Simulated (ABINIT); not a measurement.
# LaS in ABINIT: the effect of potentials

LaS:

```
CELL_PARAMETERS angstrom
0.00000 2.92700 2.92700
2.92700 0.00000 2.92700
2.92700 2.92700 0.00000
ATOMIC_POSITIONS crystal
La 0.00000 0.00000 0.00000
S 0.50000 0.50000 0.50000
```

Alike in all runs:

| Quantity | Value |
| --- | --- |
| Program | ABINIT 10.8.3 (patched build) |
| Task | single point |
| Functional | r2SCAN |
| k mesh | 8 × 8 × 8 |
| Occupations | fermi-dirac, width 0.05 eV |
| Spin | no spin polarisation |

| potentials | cutoff | pressure (GPa) |
| --- | --- | --- |
| unnamed-code PAW PBE default generated set, frozen core | 490 eV | 1.5 |
| JTH PAW PBE v2.0 | 653 eV | 1.9 |
| SG15 NC PBE v1.2 | 980 eV | 1.7 |
| PseudoDojo NC SR PBE v0.4.1 standard | 2014 eV | ? |

Question: What does the run with potentials PseudoDojo NC SR PBE v0.4.1 standard give?

Answer: Pressure 0.8 GPa.

Caveats: the PAW data sets were made with another functional, which shifts forces and pressure a little (some runs); the potentials were made for another functional, which shifts forces and pressure (some runs); a meta-GGA on potentials with a model core is unreliable (some runs).

Time and hardware: 4 timed runs behind this (r2SCAN single point; inputs of 2 atoms) took 29 s to 19 min of wall time each, on 4 MPI ranks of Arm Neoverse V2. Launch command: `mpirun --bind-to none -np 4 abinit run.abi > log 2>&1`. The hosts were shared with other jobs, which can slow a run.
